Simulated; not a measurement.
# PdPt (R-3m): further runs

The runs below take PdPt through relaxation of cell and atoms, with PBEsol, PBEsol+D3(BJ), PBEsol+D3(BJ)-ATM, PBEsol+D4.

Program: an electronic-structure code. These are calculated values, not measurements. Logs are shortened: lines on timing, memory, paths and dates and some standing lists are left out, and cuts for length are marked.

## (1) Starting point

It takes space group R-3m (No. 166, trigonal). Conventional cell: a = 2.767 Å, b = 2.767 Å, c = 13.681 Å, α = 90.00°, β = 90.00°, γ = 120.00°. Around Pt (site symmetry -3m) lie 6 Pt at 2.77 Å and 6 Pd at 2.78 Å. Around Pd (site symmetry -3m) lie 6 Pd at 2.77 Å and 6 Pt at 2.78 Å.

The cell comes from a database or a generator and needn't be the stable form of this composition.

## (2) Relaxation of cell and atoms, PBEsol

input.yaml reads:

```yaml
crystal:
  lattice:
    - [1.3834012978, 0.7987071117, 4.5603668681]
    - [-1.3834012978, 0.7987071117, 4.5603668681]
    - [0.0, -1.5974142234, 4.5603668681]
  atoms:
    - { symbol: Pt, position: [0.5, 0.5, 0.5] }
    - { symbol: Pd, position: [0.0, 0.0, 0.0] }
hamiltonian:
  xc: pbesol
  pseudopotentials: { kind: paw }
kpoints:
  mp_grid: { grid: [11, 11, 11] }
scf:
  occupations: { method: fermi_dirac, width: 0.05 }
output:
  forces: true
  stress: true
  eigenvalues: true
relax:
  f_tol: 0.01
  max_steps: 40
  cell: { stress_tol: 0.05 }
```

Potentials or basis: built-in PAW.

Run with:

```console
> dft run input.yaml --threads 2 --pin off --max-ram 5632MiB --backend cpu --events-out ev --progress --plain --runs-dir out
```

Standard output:

```text
Warning: RAYON_NUM_THREADS=2 ignored (pool sized by the plan → 2); use --threads N
basis.fft_grid_basis auto: the FFT boxes are laid along the combinations [[1, 0, -1], [0, 1, -1], [0, 0, 1]] of the cell's own vectors, 2.767, 2.767 and 4.832 Å long. The dense box has 20×20×36 points. Along the cell's own vectors, as sized, it would have 36×36×36, 3.24 times as many. Of the 12 symmetry operations that the crystal satisfies within crystal.symmetry.tolerance (time reversal apart; of a slab, those that keep its plane) the dense box along the cell's own vectors carries 12, and the one as laid loses 8 of those. basis.fft_grid_basis: typed keeps the cell's own vectors: state it where this run's energies or levels are differenced outside the engine with another run's, or held beside a run that keeps those vectors.
Engine: dft, aarch64-unknown-linux-gnu
Pseudopotentials: kind: paw
Pseudopotential: Pt, paw, valence charge 18, recommended cutoff 420 eV (normal), Pt.paw
Pseudopotential: Pd, paw, valence charge 18, recommended cutoff 420 eV (normal), Pd.paw
Functional definition: PBEsol
  exchange = pbesol_x
  correlation = pbesol_c
Crystal: 2 atoms, lattice volume = 30.233 Å³
Basis set: ecut = 420 eV, 591 PW (Γ), FFT grids on a1−a3, a2−a3, a3, exchange–correlation on 40×40×72 points (8 copies of the dense FFT grid, shifted against one another)
Bands: 22, of which v1, the nominal top of the filled ones, is band 18 counted from 1 (17 counted from 0)
Symmetry: 12 space group operations
Space group: R-3m (ITA 166), of the structure as read, at distance tolerance 3.1e-5 Å
k-points: 146 of 1331
Non-local potential: Pt, projectors of the file, l = 0: 3, l = 1: 2, l = 2: 2, l = 3: 1
Non-local potential: Pd, projectors of the file, l = 0: 2, l = 1: 2, l = 2: 2, l = 3: 1
PAW form: soft (Blöchl's): semilocal exchange-correlation on the pseudo side does not see the compensation charge
PAW frozen core: Pt, regenerated for the run's functional, and the local potential with it (the file was generated under x = pbe(κ = 0.804, μ = 0.2195149727645171), c = pbe(β = 0.06672455060314922))
PAW frozen core: Pd, regenerated for the run's functional, and the local potential with it (the file was generated under x = pbe(κ = 0.804, μ = 0.2195149727645171), c = pbe(β = 0.06672455060314922))
PAW one-centre angular grid: Pt, 590 points (default); XC on 64 Gauss nodes
PAW one-centre angular grid: Pd, 590 points (default); XC on 64 Gauss nodes
Initial density: superposition of atomic densities (neutral atoms: chi_scale 0, normalization atom), corrected by the library's trained network
Initial wavefunctions: pseudopotential atomic-orbital guess
Functional: x = pbesol(κ = 0.804, μ = 0.12345679012345678), c = pbesol(β = 0.046)
SCF iter   1: F=—  HF=-19290.553557 eV  |F-HF|=—  |Δ(HF+E_count)|=         —  Δρ=1.37e-2  dr2=5.68e-2  ethr=1.77e-3  ⟨swp⟩=5.7  Hψ=13295  notcnv=0
preconditioner: auto → Kerker (q_TF=auto, 2.809 Å⁻¹)  [metal: Δε(μ)=0.006 eV  Ē_g=9.390 eV  σ=0.050 eV  W_gap=0.03  n_scr=16 (ndim 8)  ℏωp=30.2 eV  f_vac=0.000  D(μ)=4.58/eV (n_scr^D=60)]
SCF iter   2: F=—  HF=-19290.545555 eV  |F-HF|=—  |Δ(HF+E_count)|=   8.00e-3  Δρ=5.44e-3  dr2=8.85e-3  ethr=1.58e-4  ⟨swp⟩=2.0  Hψ=4800  notcnv=0
SCF iter   3: F=—  HF=-19290.543745 eV  |F-HF|=—  |Δ(HF+E_count)|=   1.81e-3  Δρ=1.01e-3  dr2=2.66e-4  ethr=2.46e-5  ⟨swp⟩=2.3  Hψ=4337  notcnv=0
SCF iter   4: F=—  HF=-19290.543712 eV  |F-HF|=—  |Δ(HF+E_count)|=   3.33e-5  Δρ=2.19e-4  dr2=1.12e-5  ethr=7.38e-7  ⟨swp⟩=1.9  Hψ=4140  notcnv=0
SCF iter   5: F=—  HF=-19290.543715 eV  |F-HF|=—  |Δ(HF+E_count)|=   2.74e-6  Δρ=5.11e-5  dr2=7.65e-7  ethr=3.12e-8  ⟨swp⟩=1.0  Hψ=3222  notcnv=0
SCF iter   6: F=-19290.543715 eV  HF=-19290.543715 eV  |F-HF|=1.96e-8  |Δ(HF+E_count)|=   2.02e-8  Δρ=1.28e-5  dr2=4.58e-8  ethr=2.78e-10  ⟨swp⟩=4.5  Hψ=11430  notcnv=0
SCF 1 converged in 6 iterations: F = -19290.543715 eV  dr2 = 4.58e-8
relax step   1: F+E_penalty+E_count = -19290.54371488 eV  Δ(F+E_penalty+E_count) = +0.000e0 eV  max|allowed force component| = 3.517e-29 eV/Å  Δτ_max = 0.0000 Å  P = -5.779 GPa  Ω = 30.233 Å³  (6 SCF iters, dr2 threshold 1.00e-7 eV, accepted)
Crystal: 2 atoms, lattice volume = 28.447 Å³
Basis set: ecut = 420 eV, 555 PW (Γ), FFT grids on a1−a3, a2−a3, a3, exchange–correlation on 40×40×72 points (8 copies of the dense FFT grid, shifted against one another)
Initial density: handed on by an earlier stage of this run
Initial wavefunctions: those handed on with the density
iter 1 solved again at ethr=6.84e-5 eV; its pass at ethr=3.10e-3 eV (dr2=2.46e-2 eV) is discarded
SCF iter   1: F=—  HF=-19290.532303 eV  |F-HF|=—  |Δ(HF+E_count)|=         —  Δρ=7.92e-3  dr2=2.45e-2  ethr=6.84e-5  ⟨swp⟩=1.0  Hψ=16396  notcnv=0
preconditioner: auto → Kerker (q_TF=auto, 2.838 Å⁻¹)  [metal: Δε(μ)=0.012 eV  Ē_g=9.983 eV  σ=0.050 eV  W_gap=0.06  n_scr=16 (ndim 8)  ℏωp=31.1 eV  f_vac=0.000  D(μ)=4.14/eV (n_scr^D=60)]
SCF iter   2: F=—  HF=-19290.530188 eV  |F-HF|=—  |Δ(HF+E_count)|=   2.11e-3  Δρ=4.17e-3  dr2=6.77e-3  ethr=6.79e-5  ⟨swp⟩=1.0  Hψ=3212  notcnv=0
[... 49 lines left out ...]
iter 1 solved again at ethr=6.06e-9 eV; its pass at ethr=3.10e-3 eV (dr2=2.18e-6 eV) is discarded
SCF iter   1: F=—  HF=-19290.558758 eV  |F-HF|=—  |Δ(HF+E_count)|=         —  Δρ=6.12e-5  dr2=1.87e-7  ethr=6.06e-9  ⟨swp⟩=4.2  Hψ=23340  notcnv=0
preconditioner: auto → Kerker (q_TF=auto, 2.821 Å⁻¹)  [metal: Δε(μ)=0.005 eV  Ē_g=9.637 eV  σ=0.050 eV  W_gap=0.03  n_scr=16 (ndim 8)  ℏωp=30.6 eV  f_vac=0.000  D(μ)=4.19/eV (n_scr^D=60)]
SCF iter   2: F=—  HF=-19290.558762 eV  |F-HF|=—  |Δ(HF+E_count)|=   4.02e-6  Δρ=3.12e-5  dr2=4.95e-8  ethr=5.20e-10  ⟨swp⟩=2.0  Hψ=5877  notcnv=0
SCF iter   3: F=—  HF=-19290.558762 eV  |F-HF|=—  |Δ(HF+E_count)|=   6.40e-9  Δρ=4.19e-6  dr2=1.01e-9  ethr=1.37e-10  ⟨swp⟩=3.0  Hψ=5876  notcnv=0
SCF iter   4: F=—  HF=-19290.558762 eV  |F-HF|=—  |Δ(HF+E_count)|=  3.75e-10  Δρ=4.13e-7  dr2=2.58e-11  ethr=2.81e-12  ⟨swp⟩=2.6  Hψ=4775  notcnv=0
iter 5 did not close the SCF: its close was put off for the readings that it lacked (scf_convergence_deferred on its scf_iter line)
SCF iter   5: F=-19290.558762 eV  HF=-19290.558762 eV  |F-HF|=3.64e-12  |Δ(HF+E_count)|=  3.64e-12  Δρ=9.20e-8  dr2=5.75e-12  ethr=1.00e-12  ⟨swp⟩=1.0  Hψ=3212  notcnv=0
iter 6 did not close the SCF: its close was put off for the readings that it lacked (scf_convergence_deferred on its scf_iter line)
SCF iter   6: F=-19290.558762 eV  HF=-19290.558762 eV  |F-HF|=0.00e0  |Δ(HF+E_count)|=    0.00e0  Δρ=2.19e-8  dr2=3.83e-13  ethr=1.00e-12  ⟨swp⟩=1.0  Hψ=3212  notcnv=0
iter 7 did not close the SCF: its close was put off for the readings that it lacked (scf_convergence_deferred on its scf_iter line)
SCF iter   7: F=-19290.558762 eV  HF=-19290.558762 eV  |F-HF|=3.64e-12  |Δ(HF+E_count)|=  1.09e-11  Δρ=4.84e-9  dr2=7.02e-15  ethr=1.00e-12  ⟨swp⟩=1.0  Hψ=3212  notcnv=0
iter 8 did not close the SCF: its close was put off for the readings that it lacked (scf_convergence_deferred on its scf_iter line)
SCF iter   8: F=-19290.558762 eV  HF=-19290.558762 eV  |F-HF|=3.64e-12  |Δ(HF+E_count)|=    0.00e0  Δρ=1.38e-9  dr2=3.78e-16  ethr=1.00e-12  ⟨swp⟩=1.0  Hψ=3212  notcnv=0
SCF iter   9: F=-19290.558762 eV  HF=-19290.558762 eV  |F-HF|=3.64e-12  |Δ(HF+E_count)|=  1.09e-11  Δρ=2.56e-10  dr2=8.21e-18  ethr=1.00e-12  ⟨swp⟩=1.2  Hψ=7048  notcnv=0
SCF 6 converged in 9 iterations: F = -19290.558762 eV  dr2 = 8.21e-18
relax step   6: F+E_penalty+E_count = -19290.55876221 eV  Δ(F+E_penalty+E_count) = +2.813e-4 eV  max|allowed force component| = 3.050e-29 eV/Å  Δτ_max = 0.0000 Å  P = +0.017 GPa  Ω = 29.478 Å³  stress off target by 1.79e-2 GPa  SCF on the basis re-selected at this cell (its energy is not comparable with the rows above)  (9 SCF iters)
basis re-selected at this cell: Δ(F+E_penalty+E_count) = +2.813e-4 eV, ΔP = +0.011 GPa vs the last step (what re-selecting the basis moved, of the pressure what is left beyond the Pulay correction that the steps carried, after the strain that the cell walked since its last selection, with what the two solves' SCF thresholds leave and, on support functions, any second-order correction that the steps lacked; it is no measure of the basis error at this ecutwfc). The dense FFT grid was sized anew with the basis: this SCF ran on 20×20×32 points, the steps before it on 20×20×36, so part of this shift can come from that change (see relax.cell in the input reference). This SCF's stress stands 1.79e-2 GPa from its target on what of the cell is left free (relax.cell.stress_tol is 5.00e-2 GPa) and its largest allowed force component is 3.05e-29 eV/Å (relax.f_tol is 1.00e-2 eV/Å): within both
SCF converged after 9 iterations
Free energy (F): -19290.558762 eV
Harris-Foulkes:  -19290.558762 eV  (|F-HF|=3.64e-12)
Internal energy: -19290.524863 eV  (E = F + TS)
E sigma→0 (E₀):  -19290.541812 eV
Entropy (-TS):   -0.033900 eV (-16.950 meV/atom)
Fermi energy:    21.747351 eV
--- Per-component energies (eV) ---
  E_band       = -260.647106
  E_kinetic    = 1151.356720
  E_local      = -3178.552994  (includes V_loc(G=0)·N_el)
  E_nonlocal   = 421.970810
  E_hartree    = 1239.538684
  E_xc         = -428.384617
  E_vxc        = -514.071638  (∫ρ·V_xc dr)
  E_paw        = -13001.011542  (= ΣΔE_a)
  E_vpaw       = -620.427769  (= ΣTr[D̂ρ^β])
  E_aug_tail   = 0.000399  (compensation charges beyond the density's cutoff)
  E_ewald      = -5496.031827
  E_core_change = 0.589505  (= ΣΔE_core)
  E_smearing   = -0.033900  (= −TS)
  E_closure    = -0.000000  (closes the sum)
  Σ components = -19290.558762   (vs F -19290.558762, Δ=0.00e0)
--- Forces (eV/Å), atoms counted from 1 ---
  atom   1  Pt    -0.00000000    -0.00000000     0.00000000
  atom   2  Pd     0.00000000     0.00000000     0.00000000
  max |Σ_I F_I| component: 7.36e-29 eV/Å
--- Stress (GPa, compression-positive) ---
        0.017904       0.000000      -0.000000
        0.000000       0.017904      -0.000000
       -0.000000      -0.000000       0.014679
  P = ⅓ Tr σ = 0.0168 GPa (0.168 kbar)
--- Band table (eV; the first three rows and the last of 146) ---
  k-point 0: bands = ["-76.6920", "-62.4427", "-30.8440", "-30.6944", "-30.6944", "-28.2472", "-27.9876", "-27.9876", "12.6030", "15.4911", "18.1062", "18.1062", "18.4489", "18.6097", "18.6097", "20.3356", "20.3356", "21.7967", "21.7967", "21.9333", "28.5157", "36.6944"]
  k-point 1: bands = ["-76.6900", "-62.4398", "-30.8385", "-30.7259", "-30.7021", "-28.2457", "-28.0132", "-27.9939", "12.9091", "15.7136", "17.9351", "18.3017", "18.4331", "18.5771", "18.7407", "20.1851", "20.3386", "20.3754", "21.7030", "23.6343", "28.5304", "37.1170"]
  k-point 2: bands = ["-76.6848", "-62.4321", "-30.8238", "-30.8100", "-30.7228", "-28.2418", "-28.0813", "-28.0107", "13.7581", "16.2821", "17.5607", "18.0135", "18.7839", "18.8548", "19.1303", "19.1807", "19.8864", "20.5422", "21.4595", "25.3596", "28.8110", "36.7190"]
  k-point 145: bands = ["-76.6900", "-62.4399", "-30.8218", "-30.7262", "-30.7019", "-28.2672", "-28.0130", "-27.9943", "14.0042", "16.0881", "17.7295", "17.9193", "18.5184", "18.6437", "19.0125", "19.2121", "20.0659", "20.2627", "20.8608", "21.2019", "35.4727", "36.3825"]
--- Relaxed structure (5 steps of the walk, 4 accepted, 1 SCFs on fresh bases) ---
  F+E_penalty+E_count = -19290.55876221 eV   max|allowed force component| = 3.050e-29 eV/Å   (the final SCF, on the basis selected at the relaxed cell)
  cell:  # Å, volume = 29.4776 Å³
    - [1.3763780811554, 0.7946522556617713, 4.4918508073394365]
    - [-1.3763780811554, 0.7946522556617713, 4.4918508073394365]
    - [-7.714993426790791e-34, -1.589304511323542, 4.4918508073394365]
  atoms:
    - { symbol: Pt, position: [0.49999999999999994, 0.49999999999999994, 0.5] }
    - { symbol: Pd, position: [-6.93327699870687e-35, 5.82828239221415e-35, 1.4569271739248158e-35] }
```

Wall time 15 s (2 threads of Arm Neoverse V2, shared host); peak memory 0.38 GiB.

Results:

```yaml
Free_energy: -19290.5588 eV
Relaxed_volume: 14.74 Å³/atom
Relaxed_cell: a = 4.765 Å, b = 4.765 Å, c = 4.765 Å, α = 33.58°, β = 33.58°, γ = 33.58°
Space_group_after_relaxing_to_0.05_Å: R-3m (No. 166)
Energy_gained_by_relaxing: 7.5 meV/atom
Ionic_steps: 5
Pressure_after_relaxing: 0.0 GPa
Band_gap_on_the_k_mesh: none (metal or under the smearing width)
```

The path:
| step | energy change (eV) | largest force (eV/Å) | volume (Å³) |
| --- | --- | --- | --- |
| 1 | 0.0000 | 0.0000 | 30.23 |
| 2 | -0.0151 | 0.0000 | 29.53 |
| 3 | -0.0153 | 0.0000 | 29.47 |
| 4 | -0.0153 | 0.0000 | 29.48 |
| 5 | -0.0150 | 0.0000 | 29.48 |

Final structure:
```yaml
crystal:
  lattice:
    - [1.37638, 0.79465, 4.49185]
    - [-1.37638, 0.79465, 4.49185]
    - [0.00000, -1.58930, 4.49185]
  atoms:
    - { symbol: Pt, position: [0.50000, 0.50000, 0.50000] }
    - { symbol: Pd, position: [0.00000, 0.00000, 0.00000] }
```

Levels at points of the mesh, in eV from the Fermi level:
```tsv
k point	band 14	band 15	band 16	band 17	band 18	band 19	band 20	band 21	band 22
(0.00, 0.00, 0.00)	-3.14	-3.14	-1.41	-1.41	0.05	0.05	0.19	6.77	14.95
```

Caveat: the plane-wave basis is chosen anew once the cell has moved, so the energies of steps on either side of that aren't comparable; the PAW data sets come from PBE, with cores solved anew for the run's functional, which leaves a small shift of forces and pressure. The run has no spin-orbit coupling, so splittings on Pt are missing.

## (3) Relaxation of cell and atoms, PBEsol+D3(BJ)

Changes to input.yaml since step 2:

```diff
@@ -11,2 +11,3 @@
   pseudopotentials: { kind: paw }
+  dispersion: d3bj
 kpoints:
```

Potentials or basis: built-in PAW.

Run with:

```console
> dft run input.yaml --threads 2 --pin off --max-ram 5632MiB --backend cpu --events-out ev --progress --plain --runs-dir out
```

Run time: 16 s. Hardware: 2 threads of Arm Neoverse V2, shared host; peak memory 0.38 GiB.

It converged, with:

| Quantity | Value |
| --- | --- |
| Free energy | -19291.9652 eV |
| Relaxed volume | 14.30 Å³/atom |
| Relaxed cell | a = 4.715 Å, b = 4.715 Å, c = 4.715 Å, α = 33.61°, β = 33.61°, γ = 33.61° |
| Space group after relaxing (to 0.05 Å) | R-3m (No. 166) |
| Energy gained by relaxing | 35.7 meV/atom |
| Ionic steps | 6 |
| Pressure after relaxing | 0.0 GPa |
| Band gap on the k mesh | none (metal or under the smearing width) |

Step by step:
```
step  energy change (eV)  largest force (eV/Å)  volume (Å³)
   1              0.0000                0.0000        30.23
   2             -0.0701                0.0000        28.85
   3             -0.0721                0.0000        28.57
   4             -0.0721                0.0000        28.60
   5             -0.0722                0.0000        28.60
   6             -0.0715                0.0000        28.60
```

Final structure:
```
Pt Pd
1.0
     1.36307    0.78697    4.44432
    -1.36307    0.78697    4.44432
     0.00000   -1.57393    4.44432
Pt Pd
1 1
Direct
  0.50000 0.50000 0.50000
  0.00000 0.00000 0.00000
```

Levels at points of the mesh, in eV from the Fermi level:
```
           k point  band 14  band 15  band 16  band 17  band 18  band 19  band 20  band 21  band 22
(0.00, 0.00, 0.00)    -3.30    -3.30    -1.48    -1.48     0.06     0.06     0.10     7.03    14.89
```

Caveat: the plane-wave basis is chosen anew once the cell has moved, so the energies of steps on either side of that aren't comparable; pairwise dispersion overbinds metals, which lowers pressure and volume; the PAW data sets come from PBE, with cores solved anew for the run's functional, which leaves a small shift of forces and pressure.

[end of part 1 of 2]
